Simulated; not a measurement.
# TaO2 (P4_2/mnm): further runs, part 2 of 2

The steps go on from the part before.

**3. Relaxation of cell and atoms, revPBE**

input.yaml reads:

```yaml
crystal:
  lattice:
    - [5.007146, 0.0, 0.0]
    - [0.0, 5.007146, 0.0]
    - [0.0, 0.0, 2.876101]
  atoms:
    - { symbol: Ta, position: [0.5, 0.5, 0.0] }
    - { symbol: Ta, position: [0.0, 0.0, 0.5] }
    - { symbol: O, position: [0.785276, 0.785276, 0.0] }
    - { symbol: O, position: [0.214724, 0.214724, 0.0] }
    - { symbol: O, position: [0.285276, 0.714724, 0.5] }
    - { symbol: O, position: [0.714724, 0.285276, 0.5] }
hamiltonian:
  xc: revpbe
  pseudopotentials: { kind: paw }
kpoints:
  mp_grid: { grid: [6, 6, 9] }
scf:
  occupations: { method: fermi_dirac, width: 0.05 }
output:
  forces: true
  stress: true
  eigenvalues: true
relax:
  f_tol: 0.01
  max_steps: 40
  cell: { stress_tol: 0.05 }
```

Potentials or basis: built-in PAW.

Command:

```bash
> dft run input.yaml --threads 2 --pin off --max-ram 5632MiB --backend cpu --events-out ev --progress --plain --runs-dir out
```

Log:

```text
Warning: RAYON_NUM_THREADS=2 ignored (pool sized by the plan → 2); use --threads N
Engine: dft, aarch64-unknown-linux-gnu
Pseudopotentials: kind: paw
Pseudopotential: Ta, paw, valence charge 13, recommended cutoff 420 eV (normal), Ta.paw
Pseudopotential: O, paw, valence charge 6, recommended cutoff 420 eV (normal), O.paw
Functional definition: revPBE
  parameter kappa = 1.245
  parameter beta = 0.06672455060314922
  exchange = pbe_x(kappa = kappa, mu = beta*pi^2/3)
  correlation = pbe_c(beta = beta)
Crystal: 6 atoms, lattice volume = 72.108 Å³
Basis set: ecut = 420 eV, 1413 PW (Γ), exchange–correlation on 72×72×40 points (8 copies of the dense FFT grid, shifted against one another)
Bands: 31, of which v1, the nominal top of the filled ones, is band 25 counted from 1 (24 counted from 0)
[... 134 lines left out ...]
  k-point 2: bands = ["-56.4726", "-56.4692", "-23.1773", "-23.1773", "-23.0032", "-22.9859", "-22.8988", "-22.8988", "-7.3532", "-6.6930", "-6.3280", "-6.3280", "4.9612", "5.2330", "5.9775", "6.2331", "6.2331", "7.2593", "7.8865", "8.4534", "8.4534", "8.7316", "8.7316", "9.8207", "13.2287", "13.5782", "13.7420", "14.4674", "14.4674", "16.6324", "17.9353"]
  k-point 49: bands = ["-56.4461", "-56.4461", "-23.4365", "-23.4365", "-23.1227", "-23.1227", "-22.8172", "-22.8172", "-6.6943", "-6.6943", "-6.4176", "-6.4176", "5.6311", "5.6311", "5.7945", "5.7945", "6.5681", "6.5681", "6.8877", "6.8877", "8.7068", "8.7068", "9.4162", "9.4162", "13.9990", "13.9990", "14.4115", "14.4115", "16.8550", "16.8550", "19.2386"]
--- Relaxed structure (6 steps of the walk, 6 accepted, 2 SCFs on fresh bases) ---
  F+E_penalty+E_count = -22162.54129576 eV   max|allowed force component| = 2.497e-5 eV/Å   (the final SCF, on the basis selected at the relaxed cell)
  cell:  # Å, volume = 72.7728 Å³
    - [5.007638007667246, 9.321800102013243e-35, 0.0]
    - [9.321800102013243e-35, 5.007638007667246, 0.0]
    - [0.0, 0.0, 2.90203748757216]
  atoms:
    - { symbol: Ta, position: [0.5, 0.5, 0.0] }
    - { symbol: Ta, position: [5.05238926353025e-20, 0.0, 0.49999999999999994] }
    - { symbol: O, position: [0.7876655902933029, 0.7876655902933029, 0.0] }
    - { symbol: O, position: [0.21233440970669687, 0.21233440970669687, 0.0] }
    - { symbol: O, position: [0.2876655902933031, 0.712334409706697, 0.49999999999999994] }
    - { symbol: O, position: [0.712334409706697, 0.2876655902933031, 0.49999999999999994] }
```

Run time: 27 s. Hardware: 2 threads of Arm Neoverse V1, shared host; peak memory 0.4 GiB.

Results:

* Free energy: -22162.5413 eV
* Relaxed volume: 12.13 Å³/atom
* Relaxed cell: a = 5.008 Å, b = 5.008 Å, c = 2.902 Å, α = 90.00°, β = 90.00°, γ = 90.00°
* Space group after relaxing (to 0.05 Å): P4_2/mnm (No. 136)
* Energy gained by relaxing: 2.1 meV/atom
* Ionic steps: 8
* Pressure after relaxing: 0.0 GPa
* Band gap on the k mesh: none (metal or under the smearing width)

The path:
```csv
step,energy change (eV),largest force (eV/Å),volume (Å³)
1,0.0000,0.2209,72.11
2,-0.0053,0.1057,72.92
3,-0.0092,0.0687,72.77
4,-0.0100,0.0073,72.72
5,-0.0099,0.0001,72.75
6,-0.0128,0.0001,72.75
7,-0.0127,0.0000,72.77
8,-0.0128,0.0000,72.77
```

Final structure:
```yaml
crystal:
  lattice:
    - [5.00764, 0.00000, 0.00000]
    - [0.00000, 5.00764, 0.00000]
    - [0.00000, 0.00000, 2.90204]
  atoms:
    - { symbol: Ta, position: [0.50000, 0.50000, 0.00000] }
    - { symbol: Ta, position: [0.00000, 0.00000, 0.50000] }
    - { symbol: O, position: [0.78767, 0.78767, 0.00000] }
    - { symbol: O, position: [0.21233, 0.21233, 0.00000] }
    - { symbol: O, position: [0.28767, 0.71233, 0.50000] }
    - { symbol: O, position: [0.71233, 0.28767, 0.50000] }
```

Caveat: the plane-wave basis is chosen anew once the cell has moved, so the energies of steps on either side of that aren't comparable; the pressure holds a Pulay correction of +0.6 GPa for the finite cutoff; the PAW data sets come from PBE, with cores solved anew for the run's functional, which leaves a small shift of forces and pressure. Spin-orbit coupling is left out, which matters for the levels of Ta.

**4. Relaxation of cell and atoms, BLYP**

input.yaml: that of step 3 with these lines changed.

```diff
@@ -13,3 +13,3 @@
 hamiltonian:
-  xc: revpbe
+  xc: blyp
   pseudopotentials: { kind: paw }
```

Command:

```bash
> dft run input.yaml --threads 2 --pin off --max-ram 5632MiB --backend cpu --events-out ev --progress --plain --runs-dir out
```

Run time: 28 s. Hardware: 2 threads of Arm Neoverse V1, shared host; peak memory 0.4 GiB.

The run converged. Its results:

| Quantity | Value |
| --- | --- |
| Free energy | -22196.1556 eV |
| Relaxed volume | 12.29 Å³/atom |
| Relaxed cell | a = 5.011 Å, b = 5.011 Å, c = 2.937 Å, α = 90.00°, β = 90.00°, γ = 90.00° |
| Space group after relaxing (to 0.05 Å) | P4_2/mnm (No. 136) |
| Energy gained by relaxing | 7.7 meV/atom |
| Ionic steps | 8 |
| Pressure after relaxing | 0.0 GPa |
| Band gap on the k mesh | none (metal or under the smearing width) |

Step by step:
| step | energy change (eV) | largest force (eV/Å) | volume (Å³) |
| --- | --- | --- | --- |
| 1 | 0.0000 | 0.2187 | 72.11 |
| 2 | -0.0223 | 0.1255 | 74.17 |
| 3 | -0.0351 | 0.0978 | 73.70 |
| 4 | -0.0365 | 0.0331 | 73.64 |
| 5 | -0.0365 | 0.0004 | 73.70 |
| 6 | -0.0463 | 0.0004 | 73.70 |
| 7 | -0.0461 | 0.0001 | 73.77 |
| 8 | -0.0464 | 0.0000 | 73.77 |

Final structure:
```cif
data_structure
_symmetry_space_group_name_H-M 'P 1'
_symmetry_Int_Tables_number 1
_cell_length_a 5.0113
_cell_length_b 5.0113
_cell_length_c 2.9374
_cell_angle_alpha 90.000
_cell_angle_beta 90.000
_cell_angle_gamma 90.000
_cell_volume 73.77
loop_
_atom_site_label
_atom_site_type_symbol
_atom_site_fract_x
_atom_site_fract_y
_atom_site_fract_z
_atom_site_occupancy
Ta1 Ta 0.50000 0.50000 0.00000 1
Ta2 Ta 0.00000 0.00000 0.50000 1
O1 O 0.78862 0.78862 0.00000 1
O2 O 0.21138 0.21138 0.00000 1
O3 O 0.28862 0.71138 0.50000 1
O4 O 0.71138 0.28862 0.50000 1
```

Levels at points of the mesh, in eV from the Fermi level:
```csv
k point,band 21,band 22,band 23,band 24,band 25,band 26,band 27,band 28,band 29,band 30
"(0.00, 0.00, 0.00)",-4.04,-4.04,-3.88,-3.32,-1.59,-1.22,0.35,1.34,1.34,2.70
"(0.00, -0.50, 0.00)",-4.57,-4.57,-3.98,-3.98,-0.71,-0.71,1.99,1.99,2.04,2.04
"(-0.50, -0.50, 0.00)",-4.74,-4.74,-4.22,-4.22,-1.44,-1.44,1.40,1.40,2.31,2.31
```

Caveat: the plane-wave basis is chosen anew once the cell has moved, so the energies of steps on either side of that aren't comparable; the pressure holds a Pulay correction of +0.8 GPa for the finite cutoff; the PAW data sets come from PBE, with cores solved anew for the run's functional, which leaves a small shift of forces and pressure.

**5. Relaxation of cell and atoms, r2SCAN**

input.yaml: that of step 4 with these lines changed.

```diff
@@ -13,3 +13,3 @@
 hamiltonian:
-  xc: blyp
+  xc: r2scan
   pseudopotentials: { kind: paw }
```

Command:

```bash
> dft run input.yaml --threads 2 --pin off --max-ram 5632MiB --backend cpu --events-out ev --progress --plain --runs-dir out
```

It took 42 s on 2 threads of Arm Neoverse V1, shared host; peak memory 0.59 GiB.

The run converged. Its results:

```yaml
Free_energy: -22169.3999 eV
Relaxed_volume: 11.72 Å³/atom
Relaxed_cell: a = 4.950 Å, b = 4.950 Å, c = 2.869 Å, α = 90.00°, β = 90.00°, γ = 90.00°
Space_group_after_relaxing_to_0.05_Å: P4_2/mnm (No. 136)
Energy_gained_by_relaxing: 7.4 meV/atom
Ionic_steps: 5
Pressure_after_relaxing: 0.0 GPa
Band_gap_on_the_k_mesh: none (metal or under the smearing width)
```

Forces on the atoms (eV/Å):
```
Ta   0.000  0.000  0.000
Ta   0.000  0.000  0.000
O   -0.002 -0.002  0.000
O    0.002  0.002  0.000
O   -0.002  0.002  0.000
O    0.002 -0.002  0.000
```

The path:
```tsv
step	energy change (eV)	largest force (eV/Å)	volume (Å³)
1	0.0000	0.1448	72.11
2	-0.0438	0.0382	69.93
3	-0.0454	0.0310	70.32
4	-0.0455	0.0028	70.32
5	-0.0444	0.0025	70.32
```

Final structure:
```
Ta O
1.0
     4.95020    0.00000    0.00000
     0.00000    4.95020    0.00000
     0.00000    0.00000    2.86947
Ta O
2 4
Direct
  0.50000 0.50000 0.00000
  0.00000 0.00000 0.50000
  0.78664 0.78664 0.00000
  0.21336 0.21336 0.00000
  0.28664 0.71336 0.50000
  0.71336 0.28664 0.50000
```

Levels at points of the mesh, in eV from the Fermi level:
```
             k point  band 21  band 22  band 23  band 24  band 25  band 26  band 27  band 28  band 29  band 30
  (0.00, 0.00, 0.00)    -4.57    -4.57    -4.32    -3.76    -1.94    -1.54     0.46     1.69     1.69     3.11
 (0.00, -0.50, 0.00)    -5.05    -5.05    -4.50    -4.50    -0.97    -0.97     2.27     2.27     2.47     2.47
(-0.50, -0.50, 0.00)    -5.31    -5.31    -4.67    -4.67    -1.78    -1.78     1.74     1.74     2.65     2.65
```

Caveat: the plane-wave basis is chosen anew once the cell has moved, so the energies of steps on either side of that aren't comparable; the PAW data sets come from PBE, with cores solved anew for the run's functional, which leaves a small shift of forces and pressure.

**6. Overview**

```tsv
level	cutoff (eV)	gap on the mesh (eV)	pressure (GPa)	relaxed volume (Å³/atom)
RPBE	420	none	0.0	12.19
revPBE	420	none	0.0	12.13
BLYP	420	none	0.0	12.29
r2SCAN	500	none	0.0	11.72
```

Alike in all rows: task relaxation of cell and atoms; potentials or basis built-in PAW; no spin polarisation; cell relaxed; k mesh 6 × 6 × 9; smearing fermi-dirac 0.05 eV.

Caveats: the plane-wave basis is chosen anew once the cell has moved, so the energies of steps on either side of that aren't comparable; the PAW data sets come from PBE, with cores solved anew for the run's functional, which leaves a small shift of forces and pressure.

Absolute energies hang on the potentials; compare differences alone.
